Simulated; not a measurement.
# What settings do to one calculation: Ga started on a Li site in antifluorite Li2S, 24 atoms, charge 0

unnamed code (PAW, plane waves), atoms fixed. The base input:

```yaml
crystal:
  lattice:
    - [0.000000, 5.656954, 5.656954]
    - [5.656954, 0.000000, 5.656954]
    - [5.656954, 5.656954, 0.000000]
  atoms:
    - { symbol: Ga, position: [0.884626, 0.357228, 0.377484] }
    - { symbol: Li, position: [0.373847, 0.859450, 0.877838] }
    - { symbol: Li, position: [0.379711, 0.861290, 0.386075] }
    - { symbol: Li, position: [0.871287, 0.380778, 0.878275] }
    - { symbol: Li, position: [0.381907, 0.364684, 0.885250] }
    - { symbol: Li, position: [0.868457, 0.885380, 0.372755] }
    - { symbol: Li, position: [0.112079, 0.143804, 0.132897] }
    - { symbol: Li, position: [0.630482, 0.616470, 0.623504] }
    - { symbol: Li, position: [0.368648, 0.368107, 0.366778] }
    - { symbol: Li, position: [0.877363, 0.883379, 0.873662] }
    - { symbol: Li, position: [0.127815, 0.129862, 0.618192] }
    - { symbol: Li, position: [0.612973, 0.626111, 0.131566] }
    - { symbol: Li, position: [0.141172, 0.614544, 0.141167] }
    - { symbol: Li, position: [0.639417, 0.132309, 0.618777] }
    - { symbol: Li, position: [0.629633, 0.104080, 0.137047] }
    - { symbol: Li, position: [0.129353, 0.618366, 0.633322] }
    - { symbol: S, position: [0.004035, 0.011664, 0.973652] }
    - { symbol: S, position: [0.489260, 0.503006, 0.496366] }
    - { symbol: S, position: [0.982322, 0.009776, 0.498814] }
    - { symbol: S, position: [0.499609, 0.500581, 0.005849] }
    - { symbol: S, position: [0.994997, 0.522177, 0.986623] }
    - { symbol: S, position: [0.505364, 0.003000, 0.495927] }
    - { symbol: S, position: [0.507446, 0.007466, 0.991594] }
    - { symbol: S, position: [0.013444, 0.499864, 0.508674] }
kpoints:
  mp_grid: { grid: [2, 2, 2], shift: [0.5, 0.5, 0.5] }
hamiltonian:
  xc: pbesol
scf:
  occupations: { method: fermi_dirac, width: 0.01 }
output:
  forces: true
  eigenvalues: true
  stress: true
  populations: true
```

Command:

```sh
dft run in.yaml --threads 8 --pin off --max-ram 13300MiB --runs-dir r --events-out ev --progress --plain
```

It converged in 8 iterations and 2.6 s of wall time on 8 threads of an EPYC 7R43 processor, on a host shared with other runs; peak host memory 0.92 GiB; largest force component 1.96 eV/Å, pressure 3.59 GPa. The cutoff was the default, 420 eV. The base isn't a converged reference: it has few k points, and its atoms are unrelaxed. Each run below changes the keys shown and caps the iterations.

```
run                                                      changed     ending  iterations  free energy less the base (meV per atom)  rms change of forces (eV/Å)  change of pressure (GPa)  wall time (s, shared host)
  1          dr2_threshold 0.0001, dispersion rvv10, max_iter 70    refused           –                                         –                            –                         –                           –
  2                                   accuracy high, max_iter 60  converged          10                                       0.0                        0.000                      0.00                     2.4 CPU
  3        ecutrho_ratio 2, initial_magnetization 1, max_iter 80  converged          16                                      -0.8                        0.000                      0.05                     7.8 CPU
  4                           dr2_threshold 0.0001, max_iter 100  converged           6                                       0.0                        0.000                      0.00                     1.9 CPU
  5        initial_magnetization 8, dispersion d3bj, max_iter 50  converged          15                                other zero                        0.002                     -2.53                     5.5 CPU
  6            mixing beta 0.6, dr2_threshold 1e-12, max_iter 50  converged          13                                       0.0                        0.000                      0.00                     2.5 CPU
  7                            xc lda, width 0.5 eV, max_iter 70  converged          10                                other zero                        0.299                     -2.92                     3.2 CPU
  8  accuracy low (cutoff and grids as in the base), max_iter 80  converged           8                                       0.0                        0.000                      0.00                       2 CPU
```

«Other zero»: another functional, charge or dispersion term moves the zero of energy, so the difference says nothing of accuracy.

Which changes leave the result alone, and which of the same physical model moves the forces most?

The forces move by under 0.002 eV/Å in runs 2, 3, 4, 6, 8. Among the runs with the same functional, charge and dispersion term, none moves them by over 0.01 eV/Å.

Why did some runs give no result?

- run 1: inconsistent input (hamiltonian.dispersion, hamiltonian.xc): `dispersion: rvv10` has no transferable b for PBE exchange — Sabatini et al. (2013) fitted b=6.3 to rPW86, and the PBE refits of Peng & Perdew (2017) are task-dependent (b=6.6 S22 / b=10.0 layered). …
